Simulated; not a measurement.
**TcB2 under changes of volume**

One of the cells (8.968 Å³/atom); the others are scaled copies at fixed shape and fractional positions:

```
Tc B
1.0
     2.89072    0.00000    0.00000
    -1.44536    2.50344    0.00000
     0.00000    0.00000    7.43531
Tc B
2 4
Direct
  0.66667 0.33333 0.75000
  0.33333 0.66667 0.25000
  0.33333 0.66667 0.54795
  0.66667 0.33333 0.45205
  0.66667 0.33333 0.04795
  0.33333 0.66667 0.95205
```

The cell comes from a database or a generator and needn't be the stable form of this composition.

* Program: an electronic-structure code
* Functional: PBE
* Potentials or basis: built-in PAW earlier set
* Cutoff: 500 eV (not typed: the program's choice for these potentials)
* k mesh: 11 × 11 × 4
* Occupations: fermi-dirac, width 0.05 eV
* Spin: no spin polarisation

| volume (Å³/atom) | energy over the lowest point (meV/atom) | pressure (GPa) | largest force (eV/Å) |
| --- | --- | --- | --- |
| 8.430 | ? | ? | ? |
| 8.609 | 20.72 | 16.7 | 0.031 |
| 8.789 | 6.35 | 9.2 | 0.011 |
| 8.968 | 0.00 | 2.3 | 0.009 |
| 9.147 | 0.89 | -3.8 | 0.029 |
| 9.327 | 8.33 | -9.3 | 0.049 |
| 9.506 | 21.67 | -14.4 | 0.069 |

**Question.** What does the run at 8.430 Å³/atom give?

**Answer.** Energy over the lowest point 43.97 meV/atom; pressure 25.0 GPa; largest force 0.051 eV/Å.

Worked out: A Birch-Murnaghan fit of order 3 (a polynomial in V^(-2/3)) to the other rows has its minimum at 9.03 Å³/atom with B0 = V·E''(V) = 313 GPa and B' = 4.0 at fixed shape and positions, which overstates the stiffness. It gives 43.83 meV/atom at 8.430 Å³/atom, against the run's 43.97, and -dE/dV = 24.9 GPa, against 25.0.

Energies are extrapolated to zero smearing.

Time and hardware: 7 timed runs behind this (PBE single point; inputs of 6 atoms) needed 1.4 to 1.9 s of wall time each (median 1.5 s), on 2 threads of Intel Xeon Platinum 8581C (Emerald Rapids). Launch command: `dft run input.yaml --threads 2 --pin off --max-ram 5120MiB --backend cpu --events-out ev --progress --plain --runs-dir out`. The hosts were shared with other jobs. The program was a development build.
